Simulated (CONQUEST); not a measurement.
Crystal: B2W.

```
W B
1.0
     3.02000    0.00000    0.00000
     0.00000    3.05000    0.00000
     0.00000    0.00000    5.23079
W B
2 4
Direct
  0.00000 0.00000 0.00000
  0.50000 0.00000 0.50000
  0.00000 0.50000 0.33333
  0.50000 0.50000 0.83333
  0.00000 0.50000 0.66667
  0.50000 0.50000 0.16667
```

```yaml
Program: CONQUEST 1.3
Task: single point
Functional: PBEsol
Potentials_or_basis: PseudoDojo NC PBEsol, DZP, grid cutoff 120 Ha
k_mesh: 9 × 9 × 5
Occupations: fermi-dirac, width 0.05 eV
Spin: no spin polarisation
```

On this cell: pressure 38.4 GPa; largest force 0.031 eV/Å; band gap on the k mesh none (metal or under the smearing width).

The same run follows on a disturbed copy (atoms moved at random, drawn with an rms of 0.05 Å):

```
W B
1.0
     3.02000    0.00000    0.00000
     0.00000    3.05000    0.00000
     0.00000    0.00000    5.23079
W B
2 4
Direct
  0.00237 0.99416 0.00038
  0.50237 0.99416 0.50038
  0.00003 0.50565 0.32901
  0.50003 0.50565 0.82901
  0.01532 0.49488 0.66950
  0.51532 0.49488 0.16950
```

What changes?

The energy (extrapolated to zero smearing) moves by +13.1 meV/atom; pressure 39.0 GPa; largest force 1.104 eV/Å; band gap on the k mesh none (metal or under the smearing width).

Forces on the atoms (eV/Å):
```
W    0.142  0.381 -0.051
W    0.142  0.381 -0.051
B    0.784 -0.418  0.655
B    0.784 -0.418  0.655
B   -0.924  0.039 -0.598
B   -0.924  0.039 -0.598
```

Stress tensor (GPa, compression positive):
```
34.84 -0.01  0.32
-0.01 48.35 -0.10
 0.32 -0.10 33.80
```

Caveats: the box holds several primitive cells, so bands are folded and the points are those of the box's own zone; the basis of atomic orbitals isn't converged, which shifts pressures, moduli and gaps; the pressure on the cell as given is tens of GPa (some runs).

Time and hardware: of two timed runs behind this (PBEsol single point), the shorter took 4.2 min of wall time and the longer 4.3 min, on one thread of Intel Xeon Platinum 8375C (Ice Lake). Launch command: `OMP_NUM_THREADS=1 Conquest`. The hosts were shared with other jobs, which can slow a run.
